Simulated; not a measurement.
AgI:

```
CELL_PARAMETERS angstrom
0.00000 3.23650 3.23650
3.23650 0.00000 3.23650
3.23650 3.23650 0.00000
ATOMIC_POSITIONS crystal
I 0.75000 0.75000 0.75000
Ag 0.00000 0.00000 0.00000
```

Measurements of this composition are mostly on another form, of space group No. 229.

| Item | Value |
| --- | --- |
| Program | unnamed code |
| Task | relaxation of cell and atoms |
| Functional | PBEsol |
| Dispersion | D3(BJ) |
| Potentials or basis | built-in PAW |
| Cutoff | 420 eV (not typed: the program's choice for these potentials) |
| k mesh | 7 × 7 × 7 |
| Occupations | fermi-dirac, width 0.05 eV |
| Spin | no spin polarisation |

At the start: volume 33.90 Å³/atom.

Problem. Where does the relaxation end?

Solution. It ends after 5 steps and the volume is 32.12 Å³/atom (-5.3 %); space group F-43m (No. 216, to 0.05 Å).

Step by step:
```tsv
step	energy change (eV)	largest force (eV/Å)	volume (Å³)
1	0.0000	0.0000	67.80
2	-0.0215	0.0000	63.41
3	-0.0227	0.0000	64.33
4	-0.0227	0.0000	64.23
5	-0.0220	0.0000	64.23
```

Final structure:
```xyz
2
Lattice="0.0000 3.1787 3.1787 3.1787 0.0000 3.1787 3.1787 3.1787 0.0000" Properties=species:S:1:pos:R:3 pbc="T T T"
I     4.7680    4.7680    4.7680
Ag    0.0000    0.0000    0.0000
```

Caveat: the plane-wave basis is chosen anew once the cell has moved, so the energies of steps on either side of that aren't comparable; the PAW data sets come from PBE, with cores solved anew for the run's functional, which leaves a small shift of forces and pressure.

The PBEsol+D3(BJ) cell relaxation behind this (2 atoms in its input) took 9.3 s on 2 threads of Arm Neoverse V2, with a peak memory of 0.35 GiB. Command: `dft run input.yaml --threads 2 --pin off --max-ram 5632MiB --backend cpu --events-out ev --progress --plain --runs-dir out`. The host was shared, so the time is rough. The program was a development build.
